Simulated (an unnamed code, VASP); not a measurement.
**MnS in VASP and in the unnamed code**

```xyz
2
Lattice="0.0000 2.5146 2.5146 2.5146 0.0000 2.5146 2.5146 2.5146 0.0000" Properties=species:S:1:pos:R:3 pbc="T T T"
Mn    0.0000    0.0000    0.0000
S     2.5146    2.5146    2.5146
```

Alike in both runs: task single point; functional PBE; k mesh 12 × 12 × 12; occupations gaussian, width 0.05 eV; no spin polarisation.

|  | VASP | unnamed code |
| --- | --- | --- |
| version | VASP 6.6.1 | unnamed code |
| potentials or method | VASP PAW PBE potentials, release 64 (Mn_pv, S) | scalar-relativistic, plane waves, PAW |
| plane-wave cutoff (eV) | 520 | 420 |
| valence electrons in the cell | 19 | 21 |

```tsv
	VASP	unnamed code	unnamed code less VASP
gap on the k mesh at the Fermi level (eV)	none	none	-
pressure (GPa)	-19.8	-20.0	-0.14
```

A gap of «none» marks a metal or a gap that the smearing closes. The two sets of potentials don't hold the same shells in valence.

Caveats: so large a pressure means that the cell lies far from this level's equilibrium, or that cutoff or potentials fall short (VASP); the run has no spin polarisation; semilocal functionals often make such compounds metallic where correlation or magnetic order opens a gap, which also shifts bond lengths. Spin polarisation is off, so any magnetic state and its effect on volume and gap are missing.

Time and hardware:

|  | VASP | unnamed code |
| --- | --- | --- |
| wall time | not given | 1.5 s |
| run on | 1 core | 1 thread |
| processor | AMD EPYC 9R45 (Zen 5) | Arm Neoverse V2 |
| launch command | `mpirun -np 1 vasp_std > vasp.out` | `dft run input.yaml --threads 1 --pin off --max-ram 2560MiB --backend cpu --events-out ev --progress --plain --runs-dir out` |

Each run was timed once on a shared host, so it is rough. A run may also have computed things that aren't shown. The unnamed code was a development build.
